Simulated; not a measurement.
# LiBr under changes of volume

One of the cells (20.812 Å³/atom); the others are scaled copies at fixed shape and fractional positions:

```xyz
2
Lattice="0.0000 2.7506 2.7506 2.7506 0.0000 2.7506 2.7506 2.7506 0.0000" Properties=species:S:1:pos:R:3 pbc="T T T"
Br    2.7506    2.7506    2.7506
Li    0.0000    0.0000    0.0000
```

- Program: an electronic-structure code
- Functional: PBEsol
- Potentials or basis: all-electron LAPW, scalar-relativistic
- Cutoff: 141 eV (chosen from the basis error)
- Basis error allowed: 0.001 eV/atom
- k mesh: 8 × 8 × 8
- Occupations: fermi-dirac, width 0.05 eV
- Spin: no spin polarisation

```csv
volume (Å³/atom),energy over the lowest point (meV/atom),pressure (GPa),gap on the mesh (eV)
19.563,0.08,0.3,5.04
19.979,0.00,-0.3,4.94
20.395,1.41,-0.8,4.85
20.812,4.16,-1.3,4.76
21.228,?,?,?
21.644,13.12,-2.1,4.60
22.060,19.08,-2.5,4.53
```

**Question.** What does the run at 21.228 Å³/atom give?

**Answer.** Energy over the lowest point 8.11 meV/atom; pressure -1.7 GPa; gap on the mesh 4.68 eV.

Worked out: A Birch-Murnaghan fit of order 3 (a polynomial in V^(-2/3)) to the other rows has its minimum at 19.79 Å³/atom with B0 = V·E''(V) = 29 GPa and B' = 4.3. It gives 8.11 meV/atom at 21.228 Å³/atom, against the run's 8.11, and -dE/dV = -1.7 GPa, against -1.7. A straight line through the other rows of the gap, of slope -4.24 eV per unit of ln V (its deformation potential), gives 4.68 eV, against the run's 4.68.

Energies are extrapolated to zero smearing.

Spin-orbit coupling on Br is left out.

Cost: 7 timed runs behind this (PBEsol single point; inputs of 2 atoms) needed 2 to 2.3 s of wall time each (median 2.1 s), on one thread of Intel Xeon Platinum 8488C (Sapphire Rapids). Launch command: `dft run input.yaml --threads 1 --pin off --max-ram 3072MiB --backend cpu --events-out ev --progress --plain --runs-dir out`. The hosts were shared, and the program was a development build.
